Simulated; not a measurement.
## Moving the functional in SiC

```cif
data_structure
_symmetry_space_group_name_H-M 'P 1'
_symmetry_Int_Tables_number 1
_cell_length_a 3.0816
_cell_length_b 3.0816
_cell_length_c 3.0816
_cell_angle_alpha 60.000
_cell_angle_beta 60.000
_cell_angle_gamma 60.000
_cell_volume 20.69
loop_
_atom_site_label
_atom_site_type_symbol
_atom_site_fract_x
_atom_site_fract_y
_atom_site_fract_z
_atom_site_occupancy
Si1 Si 0.00000 0.00000 0.00000 1
C1 C 0.75000 0.75000 0.75000 1
```

Kept alike: task single point; k mesh 8 × 8 × 8; occupations fermi-dirac, width 0.05 eV; no spin polarisation. Program: an electronic-structure code, PAW datasets made for the crystal. Cutoffs run from 340 to 430 eV. The mesh is that of the run's cell of 2 atoms. No spin-orbit coupling.

| run | band gap (eV) | pressure (GPa) |
| --- | --- | --- |
| A | 1.243 | -0.23 |
| B | 2.946 | -1.60 |
| C | 2.227 | -1.45 |
| D | 1.358 | 3.28 |

Pressure is positive in compression, with a Pulay correction for the finite cutoff. A gap read on the mesh alone can miss an edge between its points.

**Question.** The runs differ in the functional (and the cutoff that goes with it) alone: HSE06; PBE; PBE0; PBEsol. Which run is which?

**Answer.** Run A is PBEsol; run B is PBE0; run C is HSE06; run D is PBE. The band gap runs from 1.243 (PBEsol) to 2.946 eV (PBE0). From PBE: HSE06 +0.869; PBE0 +1.588; PBEsol -0.115. Measured: 2.4 eV (pmc:7200658, doi:10.1038/s41598-020-64415-4); nearest HSE06, 0.173 eV off. The runs are for a static lattice. The pressure runs from -1.60 (PBE0) to 3.28 GPa (PBE). From PBE: HSE06 -4.73; PBE0 -4.88; PBEsol -3.51. A positive pressure means that the functional's own cell is larger than the one given, a negative one that it is smaller.

Wall-clock times with 2 atoms in the input: PBE single point, 7.7 s on one thread; PBEsol single point, 10 s on 2 threads; HSE06 single point, 6.3 min on one thread; PBE0 single point, 6.4 min on one thread. They ran on AMD EPYC (Zen 3) or Intel Xeon Platinum 8259CL (Skylake/Cascade Lake). Launch command of the longest: `dft run input.yaml --threads 1 --pin off --max-ram 3072MiB --backend cpu --events-out ev --progress --plain --runs-dir out`. This isn't a like-for-like benchmark. The hosts were shared, so the times are rough. The program was a development build.
